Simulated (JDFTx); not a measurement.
SrAl2Si2 under changes of volume

One of the cells (22.625 Å³/atom); the others are scaled copies at fixed shape and fractional positions:

```xyz
5
Lattice="4.1904 0.0000 0.0000 -2.0952 3.6290 0.0000 0.0000 0.0000 7.4392" Properties=species:S:1:pos:R:3 pbc="T T T"
Sr    0.0000    0.0000    0.0000
Si    0.0000    2.4193    2.0686
Si    2.0952    1.2097    5.3706
Al    0.0000    2.4193    4.6428
Al    2.0952    1.2097    2.7964
```

The cell is a database's computed one.

```yaml
Program: JDFTx 1.7.0 (patched build)
Functional: PBEsol
Potentials_or_basis: PseudoDojo-SR-PBEsol-0.4.1-standard with smoothed tails
Cutoff: 925 eV
Density_cutoff: 7401 eV
k_mesh: 7 × 7 × 4
Occupations: fermi-dirac, width 0.05 eV
Spin: no spin polarisation
```

```tsv
volume (Å³/atom)	energy over the lowest point (meV/atom)	pressure (GPa)	largest force (eV/Å)
21.268	9.15	3.2	0.409
21.720	2.44	1.6	0.313
22.173	0.00	0.1	0.225
22.625	1.43	-1.2	0.144
23.078	6.36	-2.3	0.068
23.530	?	?	?
23.983	25.38	-4.3	0.067
```

Problem. What does the run at 23.530 Å³/atom give?

Solution. Energy over the lowest point 14.44 meV/atom; pressure -3.4 GPa; largest force 0.029 eV/Å.

Worked out: A Birch-Murnaghan fit of order 3 (a polynomial in V^(-2/3)) to the other rows has its minimum at 22.22 Å³/atom with B0 = V·E''(V) = 66 GPa and B' = 4.0 at fixed shape and positions, which overstates the stiffness. It gives 14.43 meV/atom at 23.530 Å³/atom, against the run's 14.44, and -dE/dV = -3.4 GPa, against -3.4.

Energies are extrapolated to zero smearing.

Cost: 7 timed runs behind this (PBEsol equation of state; inputs of 5 atoms) took 2.1 to 2.3 min of wall time each (median 2.1 min), on one thread of AMD EPYC 9R45 (Zen 5). Launch command: `jdftx -c 1 -i SrAl2Si2.in -o SrAl2Si2.out`. The hosts were shared with other jobs.
